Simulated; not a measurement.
Runs of the program on HgSe. The structure is cubic, space group Fm-3m (No. 225). Conventional cell: a = 5.809 Å, b = 5.809 Å, c = 5.809 Å, α = 90.00°, β = 90.00°, γ = 90.00°. Around Hg (site symmetry m-3m) lie 6 Se at 2.90 Å. Around Se (site symmetry m-3m) lie 6 Hg at 2.90 Å. Measurements of this composition are mostly on another form, of space group No. 216.

```tsv
task	level	cell	k mesh	atoms under strain	gap on the mesh (eV)	pressure (GPa)	relaxed volume (Å³/atom)
relaxation of cell and atoms	revPBE+D3(BJ)	relaxed	8 × 8 × 8	-	none	0.0	22.91
relaxation of cell and atoms	RPBE+D4	relaxed	8 × 8 × 8	-	none	0.0	(a)
phonons	LDA	as given	6 × 6 × 6	-	none	-	-
relaxation of cell and atoms	revPBE+D4	relaxed	8 × 8 × 8	-	none	0.0	23.13
relaxation of cell and atoms	BLYP+D4	relaxed	8 × 8 × 8	-	none	0.0	(b)
relaxation of cell and atoms	PBEsol+D4	relaxed	8 × 8 × 8	-	none	0.0	22.30
relaxation of cell and atoms	BLYP+D3(BJ)	relaxed	8 × 8 × 8	-	none	0.0	23.79
relaxation of cell and atoms	RPBE+D3(BJ)	relaxed	8 × 8 × 8	-	none	0.0	19.88
phonons	PBEsol	as given	6 × 6 × 6	-	none	-	-
elastic constants	LDA	as given	6 × 6 × 6	clamped	none	(c)	-
```

Alike in all rows: potentials or basis built-in PAW; no spin polarisation; cutoff (eV) 420; smearing fermi-dirac 0.05 eV.

Task: Estimate the missing entries.

Result: (a) 23.05; (b) 24.20; (c) -6.6.

Caveats: the PAW data sets come from PBE, with cores solved anew for the run's functional, which leaves a small shift of forces and pressure; the plane-wave basis is chosen anew once the cell has moved, so the energies of steps on either side of that aren't comparable (some runs); pairwise dispersion overbinds metals, which lowers pressure and volume (some runs); the volume moved by over 15 % (some runs); the cell is more than 3 GPa from zero pressure, which shifts response properties (some runs); elastic constants of metals need much finer meshes, so these are rough (some runs).

A k mesh can miss the band edges, and the runs leave out spin-orbit coupling on Hg, Se.

A gap of «none» marks a metal or a gap under the smearing width.

Runs at the PBE level aren't shown here.

Timing: 10 timed runs behind this took 4.8 to 7.3 s of wall time each (median 5.9 s), on 2 threads of Arm Neoverse V1. Of these: BLYP+D4 cell relaxation (2 atoms), 4.8 s; BLYP+D3(BJ) cell relaxation (2 atoms), 5.8 s; PBEsol+D4 cell relaxation (2 atoms), 5.9 s; RPBE+D4 cell relaxation (2 atoms), 5.9 s; LDA phonon run, 6.2 s; RPBE+D3(BJ) cell relaxation (2 atoms), 7.3 s. Launch command: `dft run input.yaml --threads 2 --pin off --max-ram 5632MiB --backend cpu --events-out ev --progress --plain --runs-dir out`. This isn't a like-for-like benchmark. The hosts were shared, so the times are rough. The program was a development build.
